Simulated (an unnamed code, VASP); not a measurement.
**Ti2O in VASP and in the unnamed code**

File INCAR:

```
SYSTEM = Ti2O
ALGO = Fast
EDIFF = 1E-6
ENCUT = 520
GGA = PE
ISIF = 2
ISMEAR = -1
LASPH = .True.
LCHARG = .False.
LMAXMIX = 4
LREAL = .False.
LWAVE = .False.
NELM = 80
PREC = Accurate
SIGMA = 0.05
```

Contents of KPOINTS:

```
k-points
0
Gamma
  10 10 6
  0 0 0
```

POSCAR

```
Ti2O
1.0
    2.9194000000      0.0000000000      0.0000000000
   -1.4597000000      2.5282745638      0.0000000000
    0.0000000000      0.0000000000      4.7130000000
Ti O
2 1
Direct
    0.3333333333      0.6666666667      0.7212600000
    0.6666666667      0.3333333333      0.2787400000
    0.0000000000      0.0000000000      0.0000000000
```

The input KPOINTS_OPT:

```
path GMKGALHA,LM,KH
20
line-mode
reciprocal
 0.0000000000  0.0000000000  0.0000000000  G
 0.5000000000  0.0000000000  0.0000000000  M

 0.5000000000  0.0000000000  0.0000000000  M
 0.3333333333  0.3333333333  0.0000000000  K

 0.3333333333  0.3333333333  0.0000000000  K
 0.0000000000  0.0000000000  0.0000000000  G

 0.0000000000  0.0000000000  0.0000000000  G
 0.0000000000  0.0000000000  0.5000000000  A

 0.0000000000  0.0000000000  0.5000000000  A
 0.5000000000  0.0000000000  0.5000000000  L

 0.5000000000  0.0000000000  0.5000000000  L
 0.3333333333  0.3333333333  0.5000000000  H

 0.3333333333  0.3333333333  0.5000000000  H
 0.0000000000  0.0000000000  0.5000000000  A

 0.5000000000  0.0000000000  0.5000000000  L
 0.5000000000  0.0000000000  0.0000000000  M

 0.3333333333  0.3333333333  0.0000000000  K
 0.3333333333  0.3333333333  0.5000000000  H
```

input.yaml

```yaml
crystal:
  lattice:
    - [2.9194, 0.0, 0.0]
    - [-1.4597, 2.5282745638, 0.0]
    - [0.0, 0.0, 4.713]
  atoms:
    - { symbol: Ti, position: [0.3333333333, 0.6666666667, 0.72126] }
    - { symbol: Ti, position: [0.6666666667, 0.3333333333, 0.27874] }
    - { symbol: O, position: [0.0, 0.0, 0.0] }
hamiltonian:
  xc: pbe
  pseudopotentials: { kind: paw }
kpoints:
  mp_grid: { grid: [10, 10, 6] }
  band_path:
    path:
      - [[0.0, 0.0, 0.0], [0.5, 0.0, 0.0], [0.3333333333, 0.3333333333, 0.0], [0.0, 0.0, 0.0], [0.0, 0.0, 0.5], [0.5, 0.0, 0.5], [0.3333333333, 0.3333333333, 0.5], [0.0, 0.0, 0.5]]
      - [[0.5, 0.0, 0.5], [0.5, 0.0, 0.0]]
      - [[0.3333333333, 0.3333333333, 0.0], [0.3333333333, 0.3333333333, 0.5]]
    npoints: 14
scf:
  occupations: { method: fermi_dirac, width: 0.05 }
  n_extra_bands: 7
output:
  forces: true
  stress: true
  eigenvalues: true
  fatbands: false
  write_density: true
  write_potential: true
  elf: true
  volumetric_format: npy
```

Alike in both runs: task band structure; functional PBE; k mesh 10 × 10 × 6; occupations fermi-dirac, width 0.05 eV; no spin polarisation.

```csv
,VASP,unnamed code
version,VASP 6.6.1,unnamed code
potentials or method,"VASP PAW PBE potentials, release 64 (Ti_sv, O)",unnamed-code PAW
plane-wave cutoff (eV),520,420
valence electrons in the cell,30,30
```

|  | VASP | unnamed code | unnamed code less VASP |
| --- | --- | --- | --- |
| gap on the k mesh at the Fermi level (eV) | none | none | - |
| pressure (GPa) | 12.1 | 11.9 | -0.18 |
| largest component of the traceless stress (GPa) | 4.04 | 4.02 | -0.024 |
| rms of the force components (eV/Å) | 0.500 | 0.522 | +0.0218 |

Atom by atom the forces differ by 0.022 eV/Å (rms over components). A gap of «none» marks a metal or a gap that the smearing closes.

Caveats: semilocal functionals often make such compounds metallic where correlation or magnetic order opens a gap, which also shifts bond lengths; forces of over 1 eV/Å show positions far from the minimum, so gaps and moduli don't describe the material at rest; the pressure holds a Pulay correction of +0.4 GPa for the finite cutoff (unnamed code).

Cost of the runs:

- unnamed code: 0.95 s of wall time on 2 threads of an AMD EPYC 9R45 (Zen 5), started by `dft run input.yaml --threads 2 --pin off --max-ram 5632MiB --backend cpu --events-out ev --progress --plain --runs-dir out`.

Each run was timed once on a shared host, so it is rough. A time includes anything else that the run computed. The unnamed code was a development build. These times show the scale of the cost.
